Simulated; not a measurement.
# Nb3NiS6: the cost of one run

Computed with an electronic-structure code (DFT at more than one level, as each input shows, unless a step's input says otherwise).

4 further runs of the same task are left out: 4 set aside as unsound or not needed.

## 1. The system as given

Symmetry: P6_322, No. 182, hexagonal system. The conventional cell has a = 5.768 Å, b = 5.768 Å, c = 11.886 Å, α = 90.00°, β = 90.00°, γ = 120.00°. Nb (site symmetry 32) is surrounded by 6 S at 2.47 Å. Around Nb (site symmetry 3) lie 6 S at 2.46 to 2.50 Å. Ni (site symmetry 32) has 6 S at 2.39 Å as nearest neighbours. S (site symmetry 1) is surrounded by 1 Ni at 2.39 Å and 3 Nb at 2.46 to 2.50 Å.

As a file:

```
CELL_PARAMETERS angstrom
5.76800 0.00000 0.00000
-2.88400 4.99523 0.00000
0.00000 0.00000 11.88600
ATOMIC_POSITIONS crystal
Nb 0.00000 0.00000 0.00000
Nb 0.00000 0.00000 0.50000
Nb 0.33333 0.66667 0.99790
Nb 0.66667 0.33333 0.49790
Nb 0.33333 0.66667 0.50210
Nb 0.66667 0.33333 0.00210
Ni 0.33333 0.66667 0.25000
Ni 0.66667 0.33333 0.75000
S 0.33260 0.00098 0.36875
S 0.33162 0.33260 0.86875
S 0.99902 0.33162 0.36875
S 0.66740 0.99902 0.86875
S 0.66838 0.66740 0.36875
S 0.00098 0.66838 0.86875
S 0.99902 0.66740 0.13125
S 0.66740 0.66838 0.63125
S 0.66838 0.00098 0.13125
S 0.00098 0.33260 0.63125
S 0.33260 0.33162 0.13125
S 0.33162 0.99902 0.63125
```

## 2. A run

Contents of input.yaml:

```yaml
crystal:
  lattice:
    - [5.768, 0.0, 0.0]
    - [-2.884, 4.995234529, 0.0]
    - [0.0, 0.0, 11.886]
  atoms:
    - { symbol: Nb, position: [0.0, 0.0, 0.0], spin: 2.0 }
    - { symbol: Nb, position: [0.0, 0.0, 0.5], spin: 2.0 }
    - { symbol: Nb, position: [0.3333333333, 0.6666666667, 0.9979], spin: 2.0 }
    - { symbol: Nb, position: [0.6666666667, 0.3333333333, 0.4979], spin: 2.0 }
    - { symbol: Nb, position: [0.3333333333, 0.6666666667, 0.5021], spin: 2.0 }
    - { symbol: Nb, position: [0.6666666667, 0.3333333333, 0.0021], spin: 2.0 }
    - { symbol: Ni, position: [0.3333333333, 0.6666666667, 0.25], spin: 3.0 }
    - { symbol: Ni, position: [0.6666666667, 0.3333333333, 0.75], spin: 3.0 }
    - { symbol: S, position: [0.3326, 0.00098, 0.36875] }
    - { symbol: S, position: [0.33162, 0.3326, 0.86875] }
    - { symbol: S, position: [0.99902, 0.33162, 0.36875] }
    - { symbol: S, position: [0.6674, 0.99902, 0.86875] }
    - { symbol: S, position: [0.66838, 0.6674, 0.36875] }
    - { symbol: S, position: [0.00098, 0.66838, 0.86875] }
    - { symbol: S, position: [0.99902, 0.6674, 0.13125] }
    - { symbol: S, position: [0.6674, 0.66838, 0.63125] }
    - { symbol: S, position: [0.66838, 0.00098, 0.13125] }
    - { symbol: S, position: [0.00098, 0.3326, 0.63125] }
    - { symbol: S, position: [0.3326, 0.33162, 0.13125] }
    - { symbol: S, position: [0.33162, 0.99902, 0.63125] }
magnetization:
  spin_polarized: true
kpoints:
  mp_grid: { grid: [6, 6, 3] }
scf:
  occupations: { method: fermi_dirac, width: 0.02 }
hamiltonian:
  xc: pbe
  pseudopotentials: { kind: paw }
output:
  forces: true
  stress: true
  populations: true
  efg:
    quadrupole_moments_barn: { Nb: -0.32, Ni: 0.162, S: -0.0694 }
    contact_densities: true
  write_density: true
  write_potential: true
  elf: true
  volumetric_format: npy
```

Command:

```console
$ dft run input.yaml --threads 4 --pin off --max-ram 8192MiB --backend cpu --events-out ev --progress --plain --runs-dir out
```

**Question.** How long does this run take on 4 threads of Intel Xeon Platinum 8259CL at 2.50GHz (Skylake/Cascade Lake), shared host, and how much memory does it need?

About 60 s, with a peak of 1.8 GiB.
